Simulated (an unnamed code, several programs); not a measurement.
An 8-atom cell of MgCdTe₂ (I-42d) from a materials database, relaxed with r2SCAN in the unnamed code (plane waves, PAW): the symmetry is I-42d (No. 122, tetragonal); conventional cell a = 6.506 Å, c = 13.041 Å, 34.50 Å³ an atom. Around Mg lie 4 Te at 2.80 Å; around Cd lie 4 Te at 2.84 Å; around Te lie 2 Mg at 2.80 Å and 2 Cd at 2.84 Å. The cell was then scaled with its shape and fractional coordinates held, which makes it stiffer than a relaxed compression. Calculated for a static, non-magnetic cell.

```
V (Å³/atom)  E (meV/atom)
     32.427         16.79
     33.462          3.95
     34.497          0.00
     36.567         13.63
```

Question: Pass a cubic E = c₀ + c₁u + c₂u² + c₃u³, with u = V − 34.238 Å³, through these points.

Answer: c₀ = 0.22, c₁ = -1.813, c₂ = 3.700, c₃ = -0.1932 (meV and Å³).

Question: Where is the minimum, and what bulk modulus follows?

Answer: dE/du = 0 at u = +0.250, so V₀ = 34.49 Å³. B = V₀ d²E/dV² = 34.49 × (2c₂ + 6c₃u) = 34.49 × 7.110 = 245 meV/Å³, and 1 meV/Å³ is 0.16022 GPa: 39 GPa. A third-order Birch-Murnaghan fit to all five points gives 34.49 Å³ and 39 GPa.

Question: Predict the energy and the pressure at the withheld volume, 35.532 Å³.

Answer: With u = +1.294: E ≈ 3.65 meV and P = −dE/dV ≈ -1.09 GPa. The run gives 3.61 meV and, from its stress, -1.08 GPa.

Cost: 5 of the runs behind this (r2SCAN single point; inputs of 8 atoms) needed 8.2 to 9.3 s of wall time each (median 8.6 s), on 2 threads of AMD EPYC 9R45 (Zen 5). Launch command: `dft run input.yaml --threads 2 --pin off --max-ram 3686MiB --backend cpu --events-out ev --progress --plain --runs-dir out`. The hosts were shared, so the times are rough. The unnamed code was a development build.
